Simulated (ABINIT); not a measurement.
# TiS2 (P-3m1) in ABINIT: single point with PBE

Aim: the single point of TiS2 with PBE.

Everything below comes from runs of ABINIT 10.8.3 (patched build). Logs are shortened: lines on timing, memory, paths and dates and some standing lists are left out, and cuts for length are marked. The log counts tension as positive stress, the text compression.

## Step 1: Starting point

The structure is trigonal, space group P-3m1 (No. 164). Conventional cell: a = 3.412 Å, b = 3.412 Å, c = 5.695 Å, α = 90.00°, β = 90.00°, γ = 120.00°. Ti (site symmetry -3m) is surrounded by 6 S at 2.43 Å. S (site symmetry 3m) is surrounded by 3 Ti at 2.43 Å.

## Step 2: Single point, PBE

Input file run.abi:

```
# Pseudopotentials
pp_dirpath "./"
pseudos "Ti.GGA_PBE-JTH.xml, S.GGA_PBE-JTH.xml"

# Structure
acell 3.412 3.412 5.695 Angstrom
rprim
     1.0000000000     0.0000000000     0.0000000000
    -0.5000000000     0.8660254038     0.0000000000
     0.0000000000     0.0000000000     1.0000000000
ntypat 2
znucl 22 16
natom 3
typat 1 2 2
xcart
     0.0000000000     0.0000000000     0.0000000000
     3.2238727689     1.8613038106     8.0714927098
    -0.0000000003     3.7226076218     2.6904975699

# Plane-wave basis
ecut 20.0
pawecutdg 40.0

# k points
kptopt 1
ngkpt 5 5 3
nshiftk 1
shiftk 0.0 0.0 0.0

# Exchange and correlation
ixc 11

# Bands and occupations
nband 16
occopt 3
tsmear 0.00183747

# SCF cycle
nstep 100
tolvrs 1.0e-9

# Output
iomode 3
prtwf 0
prtden 0
prteig 0
prtebands 0
```

Potentials or basis: JTH PAW PBE v2.0.

On the command line:

```bash
$ abinit run.abi > log 2>&1
```

run.abo:

```text
.Version 10.8.3 of ABINIT
 Symmetries : space group P-3 m 1 (#164); Bravais hP (primitive hexag.)
================================================================================
 Values of the parameters that define the memory need of the present run
     intxc =       0    ionmov =       0      iscf =      17    lmnmax =      18
     lnmax =       6     mgfft =      45  mpssoang =       3    mqgrid =    3064
     natom =       3  nloc_mem =       2    nspden =       1   nspinor =       1
    nsppol =       1      nsym =      12    n1xccc =       1    ntypat =       2
    occopt =       3   xclevel =       2
       mpw =        1669          nfft =       32805          nkpt =          12
 PAW method is used; the additional fine FFT grid is defined by:
   mgfftf=        64    nfftf =    102400
================================================================================
================================================================================

--------------------------------------------------------------------------------
------------- Echo of variables that govern the present computation ------------
--------------------------------------------------------------------------------
 -outvars: echo values of preprocessed input variables --------
            acell      6.4477455416E+00  6.4477455416E+00  1.0761990287E+01 Bohr
              amu      4.78800000E+01  3.20660000E+01
             ecut      2.00000000E+01 Hartree
              ixc          11
         kptrlatt        5    0    0      0    5    0      0    0    3
          kptrlen      3.22387277E+01
            natom           3
            nband          16
            ngfft          27      27      45
          ngfftdg          40      40      64
             nkpt          12
            nstep         100
             nsym          12
           ntypat           2
           occopt           3
        pawecutdg      4.00000000E+01 Hartree
         pawxcdev           0
           prtden           0
        prtebands           0
           prteig           0
            prtwf           0
            rprim      1.0000000000E+00  0.0000000000E+00  0.0000000000E+00
                      -5.0000000000E-01  8.6602540380E-01  0.0000000000E+00
                       0.0000000000E+00  0.0000000000E+00  1.0000000000E+00
          spgroup         164
           tolvrs      1.00000000E-09
           tsmear      1.83747000E-03 Hartree
            typat      1  2  2
           useylm           1
           xangst      0.0000000000E+00  0.0000000000E+00  0.0000000000E+00
                       1.7060000000E+00  9.8495955926E-01  4.2712499990E+00
                      -4.5480449817E-16  1.9699191185E+00  1.4237500010E+00
            xcart      0.0000000000E+00  0.0000000000E+00  0.0000000000E+00
                       3.2238727708E+00  1.8613038121E+00  8.0714927135E+00
                      -8.5945594237E-16  3.7226076242E+00  2.6904975736E+00
             xred      0.0000000000E+00  0.0000000000E+00  0.0000000000E+00
                       6.6666666667E-01  3.3333333333E-01  7.4999999983E-01
                       3.3333333333E-01  6.6666666667E-01  2.5000000017E-01
            znucl       22.00000   16.00000

================================================================================

 chkinp: Checking input parameters for consistency.

================================================================================
== DATASET  1 ==================================================================

--- !DatasetInfo
iteration_state: {dtset: 1, }
dimensions: {natom: 3, nkpt: 12, mband: 16, nsppol: 1, nspinor: 1, nspden: 1, mpw: 1669, }
cutoff_energies: {ecut:  20.0, pawecutdg:  40.0, }
electrons: {nelect:   2.40000000E+01, charge:   0.00000000E+00, occopt:   3.00000000E+00, tsmear:   1.83747000E-03, }
meta: {optdriver: 0, ionmov: 0, optcell: 0, iscf: 17, paral_kgb: 0, }
...

 Exchange-correlation functional for the present dataset will be:
  GGA: Perdew-Burke-Ernzerhof functional - ixc=11
  J.P.Perdew, K.Burke, M.Ernzerhof, PRL 77, 3865 (1996)

 Real(R)+Recip(G) space primitive vectors, cartesian coordinates (Bohr,Bohr^-1):
 R(1)=  6.4477455  0.0000000  0.0000000  G(1)=  0.1550930  0.0895430  0.0000000
 R(2)= -3.2238728  5.5839114  0.0000000  G(2)=  0.0000000  0.1790859  0.0000000
 R(3)=  0.0000000  0.0000000 10.7619903  G(3)=  0.0000000  0.0000000  0.0929196
 Unit cell volume ucvol=  3.8747082E+02 bohr^3
 Angles (23,13,12)=  9.00000000E+01  9.00000000E+01  1.20000000E+02 degrees

 Coarse grid specifications (used for wave-functions):

 getcut: wavevector=  0.0000  0.0000  0.0000  ngfft=  27  27  45
         ecut(hartree)=     20.000   => boxcut(ratio)=   2.00499
[... 71 lines left out ...]
- [  0.0000000,   0.0000000,  10.7619903, ]
lattice_lengths: [   6.44775,    6.44775,   10.76199, ]
lattice_angles: [ 90.000,  90.000, 120.000, ] # degrees, (23, 13, 12)
lattice_volume:   3.8747082E+02
convergence: {deltae:  6.821E-12, res2:  2.590E-10, residm:  8.887E-05, diffor: null, }
etotal    :  -7.94376024E+01
entropy   :   0.00000000E+00
fermie    :   2.10208726E-01
cartesian_stress_tensor: # hartree/bohr^3
- [ -1.28592227E-05,   0.00000000E+00,   0.00000000E+00, ]
- [  0.00000000E+00,  -1.28592229E-05,   0.00000000E+00, ]
- [  0.00000000E+00,   0.00000000E+00,  -3.77634994E-05, ]
pressure_GPa:   6.2257E-01
xred      :
- [  0.0000E+00,   0.0000E+00,   0.0000E+00, Ti]
- [  6.6667E-01,   3.3333E-01,   7.5000E-01,  S]
- [  3.3333E-01,   6.6667E-01,   2.5000E-01,  S]
cartesian_forces: # hartree/bohr
- [  2.22725516E-28,   2.57181273E-28,  -0.00000000E+00, ]
- [ -1.11362758E-28,  -1.28590637E-28,   2.03367540E-03, ]
- [ -1.11362758E-28,  -1.28590637E-28,  -2.03367540E-03, ]
force_length_stats: {min:   3.40218845E-28, max:   2.03367540E-03, mean:   1.35578360E-03, }
...

 Integrated electronic density in atomic spheres:
 ------------------------------------------------
 Atom  Sphere_radius  Integrated_density
    1        2.30803         10.13079402
    2        1.90380          3.57677776
    3        1.90380          3.57677776

================================================================================

 ----iterations are completed or convergence reached----

 Mean square residual over all n,k,spin=   71.718E-08; max=  88.868E-06
 reduced coordinates (array xred) for    3 atoms
       0.000000000000      0.000000000000      0.000000000000
       0.666666666667      0.333333333333      0.749999999832
       0.333333333333      0.666666666667      0.250000000168
 rms dE/dt=  1.0317E-02; max dE/dt=  2.1886E-02; dE/dt below (all hartree)
    1       0.000000000000      0.000000000000      0.000000000000
    2       0.000000000000      0.000000000000     -0.021886394897
    3       0.000000000000      0.000000000000      0.021886394897

 cartesian coordinates (angstrom) at end:
    1      0.00000000000000     0.00000000000000     0.00000000000000
    2      1.70600000000000     0.98495955925520     4.27124999904155
    3     -0.00000000000000     1.96991911851040     1.42375000095845

 cartesian forces (hartree/bohr) at end:
    1      0.00000000000000     0.00000000000000    -0.00000000000000
    2     -0.00000000000000    -0.00000000000000     0.00203367539956
    3     -0.00000000000000    -0.00000000000000    -0.00203367539956
 frms,max,avg= 9.5868378E-04 2.0336754E-03   0.000E+00  0.000E+00  0.000E+00 h/b

 cartesian forces (eV/Angstrom) at end:
    1      0.00000000000000     0.00000000000000    -0.00000000000000
    2     -0.00000000000000    -0.00000000000000     0.10457579369208
    3     -0.00000000000000    -0.00000000000000    -0.10457579369208
 frms,max,avg= 4.9297502E-02 1.0457579E-01   0.000E+00  0.000E+00  0.000E+00 e/A
 length scales=  6.447745541597  6.447745541597 10.761990287045 bohr
              =  3.412000000000  3.412000000000  5.695000000000 angstroms
 Fermi (or HOMO) energy (hartree) =   0.21021   Average Vxc (hartree)=  -0.37096
 Eigenvalues (hartree) for nkpt=  12  k points:
 kpt#   1, nband= 16, wtk=  0.01333, kpt=  0.0000  0.0000  0.0000 (reduced coord)
  -1.90874   -1.03525   -1.03332   -1.03332   -0.29574   -0.23378    0.01395    0.10807
   0.10807    0.20894    0.21244    0.21244    0.22776    0.22776    0.24279    0.33593
      occupation numbers for kpt#   1
   2.00000    2.00000    2.00000    2.00000    2.00000    2.00000    2.00000    2.00000
   2.00000    1.33108    0.45756    0.45756    0.00014    0.00014    0.00000    0.00000
 prteigrs : prtvol=0 or 1, do not print more k-points.

--- !EnergyTerms
iteration_state     : {dtset: 1, }
comment             : Components of total free energy in Hartree
kinetic             :  1.65765139019911E+01
hartree             :  2.27128198422532E+01
xc                  : -1.06438147244171E+01
Ewald energy        : -5.10485373101234E+01
psp_core            :  1.97992842403206E+00
local_psp           : -6.29532963492627E+01
PAW spherical_terms :  3.93920793959575E+00
internal            : -7.94371782759311E+01
'-kT*entropy'       : -4.22611885700951E-04
total_energy        : -7.94376008878168E+01
total_energy_eV     : -2.16160724021247E+03
...

--- !EnergyTermsDC
iteration_state     : {dtset: 1, }
comment             : '"Double-counting" decomposition of free energy'
band_energy         : -9.73904264769175E+00
Ewald energy        : -5.10485373101234E+01
psp_core            :  1.97992842403206E+00
xc_dc               : -2.21371779610630E+01
PAW spherical_terms :  1.50764972656674E+00
internal            : -7.94371797682793E+01
'-kT*entropy'       : -4.22611885700951E-04
total_energy_dc     : -7.94376023801650E+01
total_energy_dc_eV  : -2.16160728082133E+03
...

--- !EnergyTermsWithPAWCore
iteration_state     : {dtset: 1, }
comment             : 'Components of total free energy, including PAW core contributions'
Total energy        : -1.65234294815256E+03
Total energy DC     : -1.65234294964491E+03
Total energy (eV)   : -4.49625421730023E+04
Total energy DC (eV): -4.49625422136112E+04
...

 Cartesian components of stress tensor (hartree/bohr^3)
  sigma(1 1)= -1.28592227E-05  sigma(3 2)=  0.00000000E+00
  sigma(2 2)= -1.28592229E-05  sigma(3 1)=  0.00000000E+00
  sigma(3 3)= -3.77634994E-05  sigma(2 1)=  0.00000000E+00

-Cartesian components of stress tensor (GPa)         [Pressure=  6.2257E-01 GPa]
- sigma(1 1)= -3.78331393E-01  sigma(3 2)=  0.00000000E+00
- sigma(2 2)= -3.78331399E-01  sigma(3 1)=  0.00000000E+00
- sigma(3 3)= -1.11104051E+00  sigma(2 1)=  0.00000000E+00

== END DATASET(S) ==============================================================
================================================================================

 -outvars: echo values of variables after computation  --------
            acell      6.4477455416E+00  6.4477455416E+00  1.0761990287E+01 Bohr
           etotal     -7.9437602380E+01
            fcart      2.2272551593E-28  2.5718127315E-28 -0.0000000000E+00
                      -1.1136275797E-28 -1.2859063658E-28  2.0336753996E-03
                      -1.1136275797E-28 -1.2859063658E-28 -2.0336753996E-03
            rprim      1.0000000000E+00  0.0000000000E+00  0.0000000000E+00
                      -5.0000000000E-01  8.6602540380E-01  0.0000000000E+00
                       0.0000000000E+00  0.0000000000E+00  1.0000000000E+00
           strten     -1.2859222692E-05 -1.2859222875E-05 -3.7763499400E-05
                       0.0000000000E+00  0.0000000000E+00  0.0000000000E+00
           xangst      0.0000000000E+00  0.0000000000E+00  0.0000000000E+00
                       1.7060000000E+00  9.8495955926E-01  4.2712499990E+00
                      -4.5480449817E-16  1.9699191185E+00  1.4237500010E+00
             xred      0.0000000000E+00  0.0000000000E+00  0.0000000000E+00
                       6.6666666667E-01  3.3333333333E-01  7.4999999983E-01
                       3.3333333333E-01  6.6666666667E-01  2.5000000017E-01
 Calculation completed.
```

Run time: 20 s. Hardware: 1 thread of Arm Neoverse V2, shared host; peak memory 0.11 GiB.

What came out:

| Item | Value |
| --- | --- |
| Free energy | -2161.6073 eV |
| Pressure | 0.6 GPa |
| Largest force | 0.105 eV/Å |
| Band gap on the k mesh | none (metal or under the smearing width) |
| Valence electrons inside the program's atomic spheres | Ti 10.13; S 3.58 |

Forces in eV/Å, atoms in the order of the input:
```
Ti   0.000  0.000  0.000
S    0.000  0.000  0.105
S    0.000  0.000 -0.105
```

Stress tensor (GPa, compression positive):
```
0.38 0.00 0.00
0.00 0.38 0.00
0.00 0.00 1.11
```

Caveat: the k mesh is coarse (spacing up to 0.43 Å⁻¹), so the values aren't converged.
